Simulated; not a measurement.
# Two states of CrF3

```yaml
crystal:
  lattice:
    - [4.61506, 0.00000, 0.00000]
    - [-2.30753, 3.99676, 0.00000]
    - [0.00000, -2.66451, 4.37682]
  atoms:
    - { symbol: Cr, position: [0.00000, 0.00000, 0.00000] }
    - { symbol: Cr, position: [0.50000, 0.00000, 0.50000] }
    - { symbol: F, position: [0.90900, 0.50000, 0.75000] }
    - { symbol: F, position: [0.25000, 0.15900, 0.75000] }
    - { symbol: F, position: [0.59100, 0.84100, 0.75000] }
    - { symbol: F, position: [0.09100, 0.50000, 0.25000] }
    - { symbol: F, position: [0.75000, 0.84100, 0.25000] }
    - { symbol: F, position: [0.40900, 0.15900, 0.25000] }
```

The numbers come from plane-wave PAW DFT: r2SCAN, 500 eV, 5×5×5 Γ-centred k points, fermi-dirac occupations (width 0.1 eV). Nothing was relaxed.

State A: Cr1 up, Cr2 down (collinear spin). State B: Cr1 up, Cr2 up (collinear spin).

Q: Which state is lower, and how do they differ?

A: State A is lower by 2.0 meV an atom at zero smearing.

| state | free energy (meV/atom) | largest moment in a small sphere (μB) | net moment (μB/cell) | gap on mesh (eV) | pressure (GPa) | largest force (eV/Å) |
| --- | --- | --- | --- | --- | --- | --- |
| A | 0.0 | 2.33 | 0.00 | 3.17 | 12.4 | 0.20 |
| B | 2.0 | 2.37 | 6.00 | 2.64 | 12.9 | 0.26 |

Origin: a database entry at a rescaled volume. Caveats: an odd or shifted mesh can miss the band edges, so this level's true gap may be smaller; atoms or cell far from equilibrium.

Of two timed runs behind this (inputs of 8 atoms), the shorter took 78 s of wall time and the longer 89 s, on one thread (processor not recorded). The program was a development build.
